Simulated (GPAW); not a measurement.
# AlP in GPAW: the effect of target pressure

The system is AlP.

```
P Al
1.0
     0.00000    2.72550    2.72550
     2.72550    0.00000    2.72550
     2.72550    2.72550    0.00000
P Al
1 1
Direct
  0.75000 0.75000 0.75000
  0.00000 0.00000 0.00000
```

Alike in all runs:

| Item | Value |
| --- | --- |
| Program | GPAW 26.7.0 |
| Task | relaxation of cell and atoms |
| Functional | PBEsol |
| Potentials or basis | PAW data sets generated in the run's folder for this functional |
| Cutoff | 600 eV |
| Basis | pw |
| k mesh | 8 × 8 × 8 |
| Occupations | fermi-dirac, width 0.05 eV |
| Spin | no spin polarisation |

Each run relaxes the cell or the atoms first.

```tsv
target pressure	target pressure	relaxed volume (Å³/atom)	gap on the mesh (eV)
0 GPa	-	20.51	1.45
2 GPa	2 GPa	20.06	1.41
5 GPa	5 GPa	19.45	1.35
10 GPa	10 GPa	18.66	1.25
20 GPa	20 GPa	?	?
30 GPa	30 GPa	16.44	0.93
```

Problem. What does the run with target pressure 20 GPa give?

Solution. Relaxed volume 17.41 Å³/atom; gap on the mesh 1.09 eV.

Worked out: In Murnaghan's law V^(-B') rises as a straight line in P. The other rows fit best with B' = 3.7, V0 = 20.50 Å³/atom and B0 = 88 GPa, which gives 17.38 Å³/atom at 20 GPa, against the run's 17.41. A parabola through the other rows of the gap on the mesh, of slope -0.0161 eV per GPa there, gives 1.08 eV, against the run's 1.09.

Caveats: the real-space grid changes only in steps as the cell moves; the volume moved by over 15 % at a fixed basis, so the end points are rough (some runs).

A k mesh can miss the band edges.

Cost: 6 timed runs behind this (PBEsol cell relaxation; inputs of 2 atoms) took 28 to 50 s of wall time each (median 39 s), on one thread of Intel Xeon at 2.7 GHz. The hosts were shared, so the times are rough.
